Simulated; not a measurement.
Crystal: CsTiS2.

```xyz
4
Lattice="1.8651 1.0768 7.9648 -1.8651 1.0768 7.9648 0.0000 -2.1536 7.9648" Properties=species:S:1:pos:R:3 pbc="T T T"
Cs    0.0000    0.0000   19.9078
Ti    0.0000    0.0000    0.0592
S     0.0000    0.0000    9.3624
S     0.0000    0.0000   14.6362
```

The cell comes from a database or a generator and needn't be the stable form of this composition.

Base run:

| Item | Value |
| --- | --- |
| Program | unnamed code |
| Functional | PBE |
| Potentials or basis | built-in PAW |
| Cutoff | 420 eV (not typed: the program's choice for these potentials) |
| k mesh | 8 × 8 × 8 |
| Occupations | fermi-dirac, width 0.05 eV |
| Spin | no spin polarisation |
| Hubbard terms | Ti d U = 5 eV |

Its results: band gap on the k mesh none (metal or under the smearing width); pressure 2.5 GPa; largest force 0.054 eV/Å.

After a change of settings the same cell gave: band gap on the k mesh none (metal or under the smearing width); pressure 3.3 GPa; largest force 0.081 eV/Å. Which change was it?
A. hubbard terms from Ti d U = 5 eV to Ti d U = 2 eV
B. hubbard terms from Ti d U = 5 eV to Ti d U = 6 eV
C. hubbard terms from Ti d U = 5 eV to none; hubbard projectors from ortho-atomic (the default) to none

B.

Caveats: U without spin polarisation on a metal has little footing.

Run times: 8 timed runs behind this (inputs of 4 atoms) took 16 to 21 s of wall time each (median 20 s), on 2 threads of Intel Xeon Platinum 8488C (Sapphire Rapids). Launch command: `dft run input.yaml --threads 2 --pin off --max-ram 5632MiB --backend cpu --events-out ev --progress --plain --runs-dir out`. The hosts were shared, and the program was a development build.
